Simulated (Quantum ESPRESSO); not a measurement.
A run of Quantum ESPRESSO 7.5 is set up as follows.

pw.in

```
&CONTROL
  calculation = 'vc-relax'
  prefix = 'pwscf'
  outdir = './tmp'
  pseudo_dir = './pseudo'
  tprnfor = .true.
  tstress = .true.
  disk_io = 'low'
  nstep = 40
  forc_conv_thr = 0.0004
  etot_conv_thr = 1d-05
/
&SYSTEM
  ibrav = 0
  celldm(1) = 8
  nat = 2
  ntyp = 2
  ecutwfc = 52
  ecutrho = 414
  nbnd = 23
  occupations = 'smearing'
  smearing = 'fd'
  degauss = 0.00367493
  nspin = 2
  starting_magnetization(1) = 0
  starting_magnetization(2) = 0.2667
/
&ELECTRONS
  conv_thr = 4d-10
  electron_maxstep = 120
  mixing_beta = 0.3
/
&IONS
  ion_dynamics = 'bfgs'
/
&CELL
  cell_dynamics = 'bfgs'
  press = 200
  press_conv_thr = 0.3
/
ATOMIC_SPECIES
Au   196.9666 au_pbesol_v1.uspp.F.UPF
Mn    54.9380 mn_pbesol_v1.5.uspp.F.UPF
CELL_PARAMETERS alat
  0.7532271170934   0.0000000000000   0.0000000000000
  0.0000000000000   0.7532271170934   0.0000000000000
  0.0000000000000   0.0000000000000   0.7818418225040
ATOMIC_POSITIONS crystal
Au     0.0000000000    0.0000000000    0.0000000000
Mn     0.5000000000    0.5000000000    0.5000000000
K_POINTS automatic
7 7 7 0 0 0
```

Potentials or basis: GBRV 1.5 PBEsol.

Run with:

```console
$ OMP_NUM_THREADS=1 mpirun -n 2 pw.x -nk 2 -in pw.in > pw.out
```

Q: Predict the relaxed volume.

A: 14.00 Å³/atom.

Q: Estimate the space group after relaxing (to 0.05 Å).

A: Pm-3m (No. 221).

Q: Predict the site moments.

A: Au +0.14; Mn +3.53 μB.

Final structure:
```yaml
crystal:
  lattice:
    - [3.03697, 0.00000, 0.00000]
    - [0.00000, 3.03697, 0.00000]
    - [0.00000, 0.00000, 3.03539]
  atoms:
    - { symbol: Au, position: [0.00000, 0.00000, 0.00000] }
    - { symbol: Mn, position: [0.50000, 0.50000, 0.50000] }
```

Caveat: the volume moved by over 15 % at a fixed basis, so the end points are rough. Spin-orbit coupling is left out, which matters for the levels of Au.

The PBEsol cell relaxation behind this (2 atoms in its input) took 6.3 min (wall time) on 2 MPI ranks of Arm Neoverse V1. The host was shared with other jobs.
